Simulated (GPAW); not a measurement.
The system is Ge.

```
Ge
1.0
     0.00000    2.82891    2.82891
     2.82891    0.00000    2.82891
     2.82891    2.82891    0.00000
Ge
2
Direct
  0.75000 0.75000 0.75000
  0.50000 0.50000 0.50000
```

- Program: GPAW 26.7.0
- Task: relaxation of cell and atoms
- Functional: PBE
- Dispersion: D3(BJ)
- Potentials or basis: GPAW PAW data sets (gpaw-data 1.2.1)
- Cutoff: 600 eV
- Basis: pw
- k mesh: 8 × 8 × 8
- Occupations: fermi-dirac, width 0.05 eV
- Spin: no spin polarisation

At the start: pressure 1.7 GPa; volume 22.64 Å³/atom.

Problem. How do energy, volume and symmetry change on relaxing?

Solution. Over 10 steps the energy falls by 3.3 meV/atom and the volume is 23.28 Å³/atom (+2.8 %); space group Fd-3m (No. 227, to 0.05 Å).

The path:
```tsv
step	energy change (eV)	largest force (eV/Å)	pressure (GPa)	volume (Å³)
1	0.0000	0.0000	1.74	45.28
2	-0.0017	0.0000	1.48	45.45
3	-0.0042	0.0000	1.02	45.76
4	-0.0061	0.0000	0.42	46.17
5	-0.0064	0.0000	-0.22	46.63
6	-0.0064	0.0000	-0.21	46.63
7	-0.0064	0.0000	-0.19	46.62
8	-0.0065	0.0000	-0.17	46.60
9	-0.0065	0.0000	-0.15	46.58
10	-0.0065	0.0000	-0.11	46.56
```

Final structure:
```
CELL_PARAMETERS angstrom
0.00000 2.85528 2.85528
2.85528 0.00000 2.85528
2.85528 2.85528 0.00000
ATOMIC_POSITIONS crystal
Ge 0.75000 0.75000 0.75000
Ge 0.50000 0.50000 0.50000
```

The cell as given is a measured one (22.64 Å³/atom); PBE+D3(BJ) puts the equilibrium volume +2.8 % from it, thermal expansion not counted.

Caveat: the real-space grid changes only in steps as the cell moves; pairwise dispersion overbinds metals, which lowers pressure and volume.

Timing: the PBE+D3(BJ) cell relaxation behind this (2 atoms in its input) took 75 s of wall time on one thread of Arm Neoverse V1. The host was shared, so the time is rough.
